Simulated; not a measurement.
The system is BaO.

```
Ba O
1.0
     0.00000    2.75000    2.75000
     2.75000    0.00000    2.75000
     2.75000    2.75000    0.00000
Ba O
1 1
Direct
  0.00000 0.00000 0.00000
  0.50000 0.50000 0.50000
```

| Property | Result |
| --- | --- |
| Program | unnamed code |
| Task | single point |
| Functional | PBE |
| Potentials or basis | built-in PAW |
| Cutoff | 420 eV (not typed: the program's choice for these potentials) |
| k mesh | 8 × 8 × 8 |
| Occupations | fermi-dirac, width 0.05 eV |
| Spin | no spin polarisation |

On this cell: pressure 3.0 GPa; largest force zero by symmetry; band gap on the k mesh 1.97 eV, direct.

The same run follows on a disturbed copy (atoms moved at random, drawn with an rms of 0.05 Å):

```xyz
2
Lattice="0.0000 2.7500 2.7500 2.7500 0.0000 2.7500 2.7500 2.7500 0.0000" Properties=species:S:1:pos:R:3 pbc="T T T"
Ba    0.0451   -0.0172   -0.0051
O     2.7759    2.7679    2.7763
```

Q: What changes?

A: The energy moves by +0.3 meV/atom; pressure 3.0 GPa; largest force 0.026 eV/Å; band gap on the k mesh 1.98 eV, direct.

Forces in eV/Å, atoms in the order of the input:
```
Ba  -0.010  0.018  0.016
O    0.010 -0.018 -0.016
```

Caveats: spin-orbit coupling is left out, which moves the levels of the heavy elements.

A k mesh can miss the band edges.

Timing: of two timed runs behind this (PBE single point; inputs of 2 atoms), the shorter took 1.1 s of wall time and the longer 11 s, on one thread of Intel Xeon at 2.3 GHz. Launch command: `dft run input.yaml --threads 1 --pin off --max-ram 3584MiB --backend cpu --events-out ev --progress --plain --runs-dir out`. The hosts were shared, so the times are rough. The program was a development build.
